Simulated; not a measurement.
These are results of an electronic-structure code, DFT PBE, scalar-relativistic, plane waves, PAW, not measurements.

Levels along Γ–X–U | K–Γ–L–W–X, in eV from a zero inside the gap, sorted by energy at each point. Points in fractions of the primitive reciprocal vectors: Γ (0.000 0.000 0.000), X (0.500 0.000 0.500), U (0.625 0.250 0.625), K (0.375 0.375 0.750), L (0.500 0.500 0.500), W (0.500 0.250 0.750).
```
point  k (1/Å, with 2π)  band 7  band 8  band 9  band 10  band 11  band 12  band 13
    Γ             0.000   -5.17   -2.77   -2.77    -2.77     4.44     4.44     4.44
    -             0.153   -5.47   -2.85   -2.85    -2.35     3.49     4.28     4.28
    -             0.307   -6.02   -3.06   -3.06    -1.58     2.00     4.13     4.13
    -             0.460   -6.49   -3.35   -3.35    -1.53     1.46     4.07     4.17
    -             0.614   -6.78   -3.64   -3.64    -2.66     2.35     3.54     4.38
    -             0.767   -6.83   -3.98   -3.89    -3.89     3.16     3.61     4.68
    -             0.921   -6.60   -5.14   -4.06    -4.06     2.93     4.68     4.94
    X             1.074   -6.12   -5.93   -4.11    -4.11     2.85     5.05     5.05
    -             1.128   -6.16   -5.92   -4.10    -4.07     2.87     5.00     5.03
    -             1.183   -6.29   -5.90   -4.08    -3.94     2.93     4.85     4.96
    -             1.237   -6.46   -5.86   -4.03    -3.76     3.01     4.62     4.89
    -             1.291   -6.67   -5.80   -3.96    -3.54     3.07     4.34     4.84
    -             1.345   -6.88   -5.72   -3.88    -3.30     3.07     4.03     4.83
    -             1.399   -7.08   -5.63   -3.77    -3.06     2.98     3.71     4.71
    U             1.454   -7.26   -5.52   -3.66    -2.80     2.80     3.38     4.58
    K             1.454   -7.26   -5.52   -3.66    -2.80     2.80     3.38     4.58
    -             1.616   -7.66   -5.12   -3.24    -2.00     2.00     2.46     4.17
    -             1.779   -7.73   -4.62   -2.80    -1.16     1.14     1.80     3.80
    -             1.942   -7.46   -4.07   -2.50    -0.54     0.63     1.59     3.57
    -             2.105   -6.92   -3.55   -2.45    -0.97     1.35     1.97     3.56
    -             2.267   -6.22   -3.13   -2.58    -1.72     2.53     2.82     3.80
    -             2.430   -5.52   -2.86   -2.72    -2.43     3.74     3.85     4.21
    Γ             2.593   -5.17   -2.77   -2.77    -2.77     4.44     4.44     4.44
    -             2.726   -5.42   -2.77   -2.77    -2.56     4.01     4.11     4.11
    -             2.859   -5.98   -2.75   -2.75    -2.11     3.20     3.44     3.44
    -             2.991   -6.65   -2.72   -2.72    -1.61     2.37     2.73     2.73
    -             3.124   -7.30   -2.67   -2.67    -1.16     1.64     2.11     2.11
    -             3.257   -7.86   -2.62   -2.62    -0.77     1.02     1.62     1.62
    -             3.390   -8.25   -2.58   -2.58    -0.43     0.53     1.31     1.31
    L             3.523   -8.39   -2.56   -2.56    -0.23     0.28     1.20     1.20
    -             3.631   -8.35   -2.82   -2.64    -0.19     0.00     1.31     1.74
    -             3.740   -8.24   -3.35   -2.88    -0.77     0.42     1.71     2.55
    -             3.848   -8.06   -3.93   -3.34    -1.12     0.76     2.36     3.26
    -             3.957   -7.81   -4.44   -3.93    -1.27     1.02     3.10     3.76
    -             4.065   -7.53   -4.83   -4.51    -1.32     1.25     3.70     4.02
    -             4.174   -7.26   -5.08   -4.97    -1.33     1.41     4.04     4.11
    W             4.282   -7.14   -5.16   -5.16    -1.33     1.47     4.13     4.13
    -             4.359   -7.11   -5.35   -4.96    -1.54     1.70     3.89     4.35
    -             4.436   -7.01   -5.52   -4.76    -2.01     2.27     3.65     4.56
    -             4.513   -6.85   -5.66   -4.56    -2.57     2.96     3.41     4.75
    -             4.589   -6.64   -5.78   -4.38    -3.12     3.19     3.69     4.91
    -             4.666   -6.41   -5.87   -4.24    -3.61     3.01     4.36     5.03
    -             4.743   -6.21   -5.92   -4.15    -3.97     2.89     4.86     5.09
    X             4.819   -6.12   -5.93   -4.11    -4.11     2.85     5.05     5.05
```

The cell has space group Fm-3m, 2 atoms and 20 electrons in the valence of the PAW potentials, and holds 2 elements, among them Sn; it is relaxed at this level.

Cutoff 420 eV, k mesh 10×10×10. No spin polarisation.

Problem. Which material gives these bands?

Solution. SnS, conventional cell a = 5.850 Å (cubic). Other compounds weren't ruled out.

Another cell of SnS relaxed alike, in Pnma, lies 44 meV/atom lower, so this cell isn't the stable form at this level.

It was relaxed from a cell as deposited in COD.

Wall time of the runs, where recorded: PBE single point (2 atoms), 14 s; PBE cell relaxation (2 runs, 2 to 8 atoms), 6.8 s to 6.5 min each. They ran on one thread of Arm Neoverse V1. Launch command: `dft run input.yaml --threads 1 --pin off --max-ram 2560MiB --backend cpu --events-out ev --progress --plain --runs-dir out`. Each time covers all that its run computed. The hosts were shared, and the program was a development build.
